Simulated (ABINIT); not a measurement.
Crystal: TaRu.

```xyz
2
Lattice="3.1870 0.0000 0.0000 0.0000 3.1870 0.0000 0.0000 0.0000 3.1870" Properties=species:S:1:pos:R:3 pbc="T T T"
Ta    1.5935    1.5935    1.5935
Ru    0.0000    0.0000    0.0000
```

Base run:

```yaml
Program: ABINIT 10.8.3 (patched build)
Functional: r2SCAN
Potentials_or_basis: JTH PAW PBE v2.0
Cutoff: 626 eV
k_mesh: 8 × 8 × 8
Occupations: fermi-dirac, width 0.05 eV
Spin: no spin polarisation
```

Its results: band gap on the k mesh none (metal or under the smearing width); pressure -6.9 GPa.

After a change of settings the same cell gave: band gap on the k mesh none (metal or under the smearing width); pressure -11.9 GPa. Which change was it?
A. functional from r2SCAN to PBEsol
B. functional from r2SCAN to BLYP
C. functional from r2SCAN to LDA
D. functional from r2SCAN to AM05

D.

Caveats: the PAW data sets were made with another functional, which shifts forces and pressure a little; spin-orbit coupling is left out, which moves the levels of the heavy elements.

Cost: 6 timed runs behind this (inputs of 2 atoms) needed 56 s to 3.6 min of wall time each (median 68 s), on one thread of Arm Neoverse V1. Among them: LDA band structure, 56 s; SCAN band structure, 3.6 min. The times give a sense of scale, and aren't a controlled comparison. The hosts were shared, so the times are rough.
